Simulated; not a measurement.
## LaHg₂ in the AlB2-type structure

**What was measured.** A cell as deposited of hexagonal LaHg2 (space group P6/mmm), temperature not stated, from the Crystallography Open Database (1951), has a, c = 4.958, 3.640 Å and 25.83 Å³/atom.

The computed numbers are results of PBEsol, scalar-relativistic (no spin polarisation) in a plane-wave PAW code at 420 eV, Γ-centred 8×8×8 mesh, 0.05 eV Gaussian smearing. The datasets are the program's generated set soft_2.

```xyz
3
Lattice="5.0031 0.0000 0.0000 -2.5015 4.3328 0.0000 0.0000 0.0000 3.4752" Properties=species:S:1:pos:R:3 pbc="T T T"
La    0.0000    0.0000    0.0000
Hg    0.0000    2.8885    1.7376
Hg    2.5015    1.4443    1.7376
```

The start was a prototype's sites filled with these elements; the Crystallography Open Database holds the compound in this structure.

The cell above was scaled in volume, and shape and atoms were relaxed at each volume within its symmetry. Energies are counted from the cell above.

Cell and atoms are those of this level's equilibrium.

```
V (Å³/atom)  ΔE (meV/atom)  P (GPa)
      24.11            7.9      2.5
      24.61            1.9      1.3
      25.11            0.0      0.0
      25.61            1.8     -1.2
      26.12            6.9     -2.2
```

**Question.** What do the points give for the equilibrium volume, the bulk modulus and its pressure derivative (third-order Birch–Murnaghan)?

**Answer.** V0 = 25.11 Å³/atom, B0 = 59 GPa, B0′ isn't fixed: the energies give 4.1, and a fit of the pressures differs by over 0.35.

B0·V0 = 58.7 GPa × 25.11 Å³ = 9.20 eV/atom sets the scale: near the minimum ΔE ≈ ½ B0 V0 x², with x = V/V0 − 1, and a pressure of 0.6 GPa squeezes the volume by about 1 %. At the ends of the curve: x = −4.0 % predicts 7.4 meV/atom and the run gives 7.9; x = +4.0 % predicts 7.3 meV/atom and the run gives 6.9. Compression costs more and expansion less than the parabola says, since the crystal stiffens as it shrinks; B0′ measures that.

**Against experiment.** PBEsol gives 5.003, 3.475 Å and 25.11 Å³/atom, −2.8 % in volume (−0.9 % in length) from the database's cell. The axes miss by +0.9 %, −4.5 %, so errors cancel in the volume. PBEsol was built to cure PBE's overestimate of volumes, and the static lattice lacks thermal expansion. Spin–orbit coupling, left out, also moves the volume of such heavy elements' compounds. The database's entry may also be off.

Scalar-relativistic only: spin–orbit splittings of the heavy atoms' levels are missing. The run is a metal.

Wall times with 3 atoms in the input, where recorded: PBEsol fixed-volume relaxation (4 runs), 9.3 to 13 s each; PBEsol single point, 16 s. They ran on 4 threads of Arm Neoverse N1. Launch command: `dft run input.yaml --threads 4 --pin off --max-ram 4096MiB --backend cpu --events-out ev --progress --plain --runs-dir out`. The times give a sense of scale, and aren't a controlled comparison. The hosts were shared with other jobs. The program was a development build.
